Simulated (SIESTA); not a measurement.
SiO2:

```
Si O
1.0
     4.23317    0.00000    0.00000
     0.00000    4.23317    0.00000
     0.00000    0.00000    2.69349
Si O
2 4
Cartesian
  0.0000 0.0000 0.0000
  2.1166 2.1166 1.3467
  3.4155 0.8177 1.3467
  1.2989 1.2989 0.0000
  0.8177 3.4155 1.3467
  2.9343 2.9343 0.0000
```

The cell comes from a database or a generator and needn't be the stable form of this composition.

Base run:

* Program: SIESTA 5.4.2
* Functional: AM05
* Potentials or basis: PseudoDojo 0.4 standard (PBEsol files)
* Basis: DZP (energy shift 0.003 Ry)
* Grid cutoff: 800 Ry
* Energy shift: 0.003 Ry
* k mesh: 6 × 6 × 10
* Occupations: fermi-dirac, width 0.05 eV
* Spin: no spin polarisation

Its results: band gap on the k mesh 4.89 eV, direct; pressure -4.4 GPa; largest force 0.016 eV/Å.

Task: After a change of settings the same cell gave: band gap on the k mesh 4.95 eV, direct; pressure -12.4 GPa; largest force 0.114 eV/Å. Which change was it?
A. functional from AM05 to PBEsol
B. functional from AM05 to LDA; potentials or basis from PseudoDojo 0.4 standard (PBEsol files) to PseudoDojo 0.4 standard (LDA files)
C. functional from AM05 to vdW-DF-cx; potentials or basis from PseudoDojo 0.4 standard (PBEsol files) to PseudoDojo 0.4 standard (PBE files)
D. functional from AM05 to BLYP; potentials or basis from PseudoDojo 0.4 standard (PBEsol files) to PseudoDojo 0.4 standard (PBE files)

Result: B.

Caveats: the basis of atomic orbitals isn't converged, which shifts pressures, moduli and gaps; the potentials were made for another functional, which shifts forces and pressure (some runs).

Not every run made on this cell is shown here.

Wall times with 6 atoms in the input: BLYP band structure, 3.6 min; AM05 band structure, 4.3 min; vdW-DF-cx band structure, 5.5 min; PBEsol single point, 5.8 min; LDA band structure, 6.3 min. They ran on one thread of AMD EPYC 7R43 (Zen 3) or Intel Xeon at 2.5 GHz (Skylake/Cascade Lake). Launch command of the longest: `siesta < SiO2.fdf > SiO2.out 2>&1`. This isn't a like-for-like benchmark. The hosts were shared with other jobs.
